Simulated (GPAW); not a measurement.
Runs of GPAW 26.7.0 on MnS. Symmetry: Fm-3m, No. 225, cubic system. The conventional cell has a = 5.209 Å, b = 5.209 Å, c = 5.209 Å, α = 90.00°, β = 90.00°, γ = 90.00°. Mn (site symmetry m-3m) is surrounded by 6 S at 2.60 Å. S (site symmetry m-3m) has 6 Mn at 2.60 Å as nearest neighbours. 

```tsv
task	level	potentials or basis	cell	optimizer	fmax	max steps	convergence	eigensolver	gap on the mesh (eV)	pressure (GPa)	moment (μB)	relaxed volume (Å³/atom)
relaxation of cell and atoms	revPBE	the program's PAW data sets (release 1.2.1) made for this functional, pw	relaxed	BFGS	0.01 eV/Å	40	density=1e-05 forces=0.0001	-	none	0.0	4.72	17.57
band structure	BLYP	PAW data sets generated in the run's folder for this functional, pw	as given	-	-	-	-	davidson	-	1.2	4.62	-
relaxation of cell and atoms	RPBE	the program's PAW data sets (release 1.2.1) made for this functional, pw	relaxed to 5 GPa	BFGS	0.05 eV/Å	100	density=1e-05 forces=0.0001	-	none	4.9	4.55	-
band structure	revPBE	the program's PAW data sets (release 1.2.1) made for this functional, pw	as given	-	-	-	-	-	-	(b)	4.73	-
relaxation of cell and atoms	BLYP	PAW data sets generated in the run's folder for this functional, pw	relaxed	BFGS	0.02 eV/Å	40	density=1e-05 forces=0.0001	davidson	none	0.0	(a)	18.08
band structure	RPBE	the program's PAW data sets (release 1.2.1) made for this functional, pw	as given	-	-	-	-	-	-	0.6	4.75	-
```

Alike in all rows: spin collinear, ferromagnetic start; k mesh 9 × 9 × 9; cutoff (eV) 600; smearing fermi-dirac 0.05 eV.

Question: Fill in the values left out.

Answer: (a) 4.68; (b) -0.3.

Caveats: a cell with one magnetic atom can't hold antiferromagnetic order, which such compounds often take; semilocal functionals often make such compounds metallic where correlation or magnetic order opens a gap, which also shifts bond lengths; each step starts from the last one's moments, so a moment once lost doesn't come back (some runs); the real-space grid changes only in steps as the cell moves (some runs).

A gap of «none» marks a metal or a gap under the smearing width.

Runs at the PBE level aren't shown here.

Wall times with 2 atoms in the input: RPBE band structure, 1.7 min; revPBE band structure, 1.7 min; revPBE cell relaxation, 1.8 min; BLYP band structure, 1.9 min; BLYP cell relaxation, 1.9 min; RPBE cell relaxation, 2.1 min. They ran on one thread of Arm Neoverse V1. The times give a sense of scale, and aren't a controlled comparison. The hosts were shared with other jobs.
